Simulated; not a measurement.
HfSeS:

```
Hf Se S
1.0
     3.70204    0.00000    0.00000
    -1.85102    3.20606    0.00000
     0.00000    0.00000    6.28316
Hf Se S
1 1 1
Direct
  0.00000 0.00000 0.98812
  0.33333 0.66667 0.24248
  0.66667 0.33333 0.76939
```

The cell comes from a database or a generator and needn't be the stable form of this composition.

A run of the program on this cell left the log below. Logs are shortened: lines on timing, memory, paths and dates and some standing lists are left out, and cuts for length are marked.

```text
Warning: RAYON_NUM_THREADS=2 ignored (pool sized by the plan → 2); use --threads N
hamiltonian.pseudopotentials.datasets: crystal makes datasets for this crystal and solves the spheres of its atoms anew in each pass: cutoff 430.0 eV, the density's 1720.0 eV; for an error of 0.50 meV an atom under PBE, 1.5 meV for the cell; an energy difference from a run of another recipe may be off by several times the error for the cell, under r2SCAN by more, where some 0.1 meV an atom stays at smaller errors; in a run that uses the all-electron wave functions in the spheres, carries its plane waves along with the cell (elastic.basis: deformed) or is on a recipe of such a run or, without exact exchange, of a hybrid, they include no finite-basis correction of the energy (for plane waves above the cutoff): energies differ from those of runs with it by up to 1.1 meV an atom at a dataset_error of 0.2 meV (4 under r2SCAN), and by more at a larger error or with an open f shell (one dataset_recipe, of a run without it, keeps both alike, but for a hybrid, which always has it); S in spheres of 1.164 Å, 6 of its electrons in bands; Se in spheres of 1.291 Å, 6 of its electrons in bands, 10 on its site; Hf in spheres of 1.376 Å, 26 of its electrons in bands; only band paths and densities of states list, in semicore columns, the levels of the semicore shells that are solved separately: 3d of Se
Engine: dft, x86_64-unknown-linux-gnu
Pseudopotentials: kind: all_electron
Pseudopotential: Hf, paw, valence charge 26, recommended cutoff 430 eV (normal), crystal/all_electron/pbe/scalar/gaussian/Hf, Koelling and Harmon's equation, gaussian nucleus
Pseudopotential: Se, paw, valence charge 16, recommended cutoff 430 eV (normal), crystal/all_electron/pbe/scalar/gaussian/Se, Koelling and Harmon's equation, gaussian nucleus
Pseudopotential: S, paw, valence charge 6, recommended cutoff 430 eV (normal), crystal/all_electron/pbe/scalar/gaussian/S, Koelling and Harmon's equation, gaussian nucleus
Functional definition: PBE
  parameter kappa = 0.804
  parameter beta = 0.06672455060314922
  exchange = pbe_x(kappa = kappa, mu = beta*pi^2/3)
  correlation = pbe_c(beta = beta)
davidson cushion auto → on  (no smearing: the cushion is to keep the highest requested band from converging to the state above it; pin scf.eigensolver.cushion to override)
Crystal: 3 atoms, lattice volume = 74.575 Å³
Basis set: ecut = 430 eV, 1533 PW (Γ), exchange–correlation on 54×54×90 points (8 copies of the dense FFT grid, shifted against one another)
[... 78 lines left out ...]
  E_smearing   = -0.000000  (= −TS)
  E_closure    = 23907.324485  (closes the sum)
  Σ components = -487242.933137   (vs F -487242.933137, Δ=0.00e0)
  The terms above E_closure are by the made datasets' own strengths, without shells solved beside the bands.
--- Band table (eV; the first three rows and the last of 93) ---
  k-point 0: bands = ["-52.6154", "-36.8622", "-36.8622", "-36.8551", "-36.8551", "-36.8515", "-21.2860", "-21.1957", "-21.1957", "-3.6040", "-2.7424", "-2.5891", "-2.5678", "-2.5678", "-2.5625", "-2.5625", "-2.5534", "-1.9589", "4.9256", "6.7961", "6.7961", "9.4180", "9.7437", "9.7437", "11.3641", "11.3641", "11.9298", "14.4130", "14.8946"]
  k-point 1: bands = ["-52.6154", "-36.8622", "-36.8622", "-36.8551", "-36.8551", "-36.8515", "-21.2861", "-21.1957", "-21.1957", "-3.5602", "-2.7560", "-2.5891", "-2.5678", "-2.5678", "-2.5625", "-2.5625", "-2.5534", "-2.0230", "5.1549", "6.8034", "6.8034", "8.8888", "9.7144", "9.7144", "11.3563", "11.3563", "12.0607", "14.8465", "14.9886"]
  k-point 2: bands = ["-52.6154", "-36.8622", "-36.8622", "-36.8551", "-36.8551", "-36.8515", "-21.2861", "-21.1957", "-21.1957", "-3.4779", "-2.7879", "-2.5891", "-2.5678", "-2.5678", "-2.5624", "-2.5624", "-2.5534", "-2.1263", "5.6373", "6.8153", "6.8153", "8.0523", "9.6677", "9.6677", "11.3436", "11.3436", "12.1637", "15.1498", "15.1498"]
  k-point 92: bands = ["-52.6107", "-36.8620", "-36.8617", "-36.8552", "-36.8549", "-36.8511", "-21.3234", "-21.2631", "-21.2527", "-2.7117", "-2.6321", "-2.5803", "-2.5736", "-2.5695", "-2.5670", "-2.5553", "-2.1970", "-2.0622", "5.3720", "5.8994", "6.6696", "7.3984", "7.5722", "8.2410", "11.8570", "12.2716", "13.2640", "14.6390", "15.7300"]
--- Dielectric response (ions clamped): 2 representative field directions + reference, on 93 of 320 k-points (Σ response iterations 21) ---
  k mesh reduced under 2 symmetry operations, with k and −k counted as one. Each operation leaves every solved perturbation unchanged. A smaller set is not considered because the run solves the response to a homogeneous field
  ε∞ (high-frequency dielectric tensor):
       11.133133     0.000000     0.000000
        0.000000    11.133133    -0.000000
        0.000000    -0.000000     4.818798
  Born effective charges Z* (e; rows j = field, columns β = displacement):
    site 0:
         6.97786    0.00000    0.00000
         0.00000    6.97786   -0.00000
         0.00000   -0.00000    1.57264
    site 1:
        -3.35025    0.00000   -0.00000
        -0.00000   -3.35025    0.00000
        -0.00000    0.00000   -0.65426
    site 2:
        -3.62762   -0.00000   -0.00000
        -0.00000   -3.62762    0.00000
        -0.00000    0.00000   -0.91839
  Z* charge neutrality: 2.600e-5 e pre-enforcement
  k-mesh period / interband length: 29.6 Å / 2.70 Å = 10.95 at k = (0.0000, 0.0000, 0.0000), direct gap 1.620 eV — UNDER 14: by this measure the k-mesh is too coarse for the response
```

**Question.** What input gives this log?

**Answer.** Dielectric tensor with PBE, no spin polarisation. The files as run (others can give the same):

input.yaml
```yaml
crystal:
  lattice:
    - [3.7020407655, 0.0, 0.0]
    - [-1.8510203828, 3.2060613488, 0.0]
    - [0.0, 0.0, 6.2831612907]
  atoms:
    - { symbol: Hf, position: [0.0, 0.0, 0.98812109] }
    - { symbol: Se, position: [0.3333333333, 0.6666666667, 0.24248426] }
    - { symbol: S, position: [0.6666666667, 0.3333333333, 0.76939465] }
kpoints:
  mp_grid: { grid: [8, 8, 5] }
scf:
  occupations: { method: fixed }
hamiltonian:
  xc: pbe
  pseudopotentials: { kind: all_electron, datasets: crystal }
output: {}
dielectric: {}
```

Potentials or basis: all-electron PAW datasets made for the crystal.
Run with:
```console
$ dft run input.yaml --threads 2 --pin off --max-ram 6144MiB --backend cpu --events-out ev --progress --plain --runs-dir out
```

Caveat: spin-orbit coupling is left out, which moves the levels of the heavy elements; an odd mesh through Γ misses points on the zone boundary, where band edges often lie.

The run behind this (3 atoms in its input) needed 4.1 min (wall time) on 2 threads of Intel Xeon Platinum 8488C (Sapphire Rapids), with a peak memory of 1.9 GiB. The host was shared, and the program was a development build.
